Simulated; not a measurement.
CuTe:

```
Cu Te
1.0
     3.10000    0.00000    0.00000
     0.00000    4.02000    0.00000
     0.00000    0.00000    6.86000
Cu Te
2 2
Cartesian
  0.0000 2.0100 3.0801
  1.5500 0.0000 3.7799
  0.0000 0.0000 1.5298
  1.5500 2.0100 5.3302
```

Base run:

```yaml
Program: an electronic-structure code
Functional: r2SCAN
Potentials_or_basis: built-in PAW
Cutoff: "500 eV (not typed: the program's choice for these potentials)"
k_mesh: 6 × 5 × 3
Occupations: gaussian, width 0.05 eV
Spin: collinear spin, ferromagnetic start
Starting_moments: "[0.5, 0.5, 0.0, 0.0] μB"
Fixed_moment: 1 μB
Hubbard_terms: Cu d U = 7 eV
```

Its results: pressure 6.3 GPa; site moments Cu +0.07; Te +0.21 μB; largest force 0.538 eV/Å.

Q: The run is repeated on the same cell with these changes: hubbard terms from Cu d U = 7 eV to none; hubbard projectors from ortho-atomic (the default) to none. What comes out?

A: Pressure 5.1 GPa; site moments Cu +0.13; Te +0.18 μB; largest force 0.261 eV/Å.

Caveats: the magnetic or orbital state may not be the lowest; the total moment is fixed, so each spin has its own Fermi level; the PAW data sets come from PBE, with cores solved anew for the run's functional, which leaves a small shift of forces and pressure; the thresholds are loose for stress; the U is typed as a test and isn't derived for this compound (some runs).

Wall times with 4 atoms in the input: r2SCAN single point, 27 s; r2SCAN+U single point, 28 s. They ran on 2 threads of Intel Xeon at 2.7 GHz. Launch command: `dft run input.yaml --threads 2 --pin off --max-ram 5632MiB --backend cpu --events-out ev --progress --plain --runs-dir out`. This isn't a like-for-like benchmark. The hosts were shared with other jobs. The program was a development build.
